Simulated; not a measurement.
Here is a calculation.

The input input.yaml:

```yaml
crystal:
  lattice:
    - [0.0, 3.971, 3.971]
    - [3.971, 0.0, 3.971]
    - [3.971, 3.971, 0.0]
  atoms:
    - { symbol: Bi, position: [0.75, 0.75, 0.75] }
    - { symbol: Bi, position: [0.5, 0.5, 0.5] }
    - { symbol: Au, position: [0.125, 0.625, 0.125] }
    - { symbol: Au, position: [0.125, 0.125, 0.625] }
    - { symbol: Au, position: [0.625, 0.125, 0.125] }
    - { symbol: Au, position: [0.125, 0.125, 0.125] }
hamiltonian:
  xc: pbesol
  pseudopotentials: { kind: paw }
kpoints:
  mp_grid: { grid: [6, 6, 6] }
scf:
  occupations: { method: fermi_dirac, width: 0.05 }
output:
  forces: true
  stress: true
  eigenvalues: true
relax:
  f_tol: 0.01
  max_steps: 40
  cell: { stress_tol: 0.05 }
```

Potentials or basis: built-in PAW.

The run is started by

```sh
$ dft run input.yaml --threads 2 --pin off --max-ram 5632MiB --backend cpu --events-out ev --progress --plain --runs-dir out
```

Estimate the band gap on the k mesh.

none (metal or under the smearing width).

Predict the space group after relaxing (to 0.05 Å).

Fd-3m (No. 227).

Estimate the relaxed cell.

a = 5.618 Å, b = 5.618 Å, c = 5.618 Å, α = 60.00°, β = 60.00°, γ = 60.00°.

What does it give for the relaxed volume?

20.90 Å³/atom.

Final structure:
```yaml
crystal:
  lattice:
    - [0.00000, 3.97275, 3.97275]
    - [3.97275, 0.00000, 3.97275]
    - [3.97275, 3.97275, 0.00000]
  atoms:
    - { symbol: Bi, position: [0.75000, 0.75000, 0.75000] }
    - { symbol: Bi, position: [0.50000, 0.50000, 0.50000] }
    - { symbol: Au, position: [0.12500, 0.62500, 0.12500] }
    - { symbol: Au, position: [0.12500, 0.12500, 0.62500] }
    - { symbol: Au, position: [0.62500, 0.12500, 0.12500] }
    - { symbol: Au, position: [0.12500, 0.12500, 0.12500] }
```

Caveat: spin-orbit coupling is left out, which moves the levels of the heavy elements; the PAW data sets come from PBE, with cores solved anew for the run's functional, which leaves a small shift of forces and pressure.
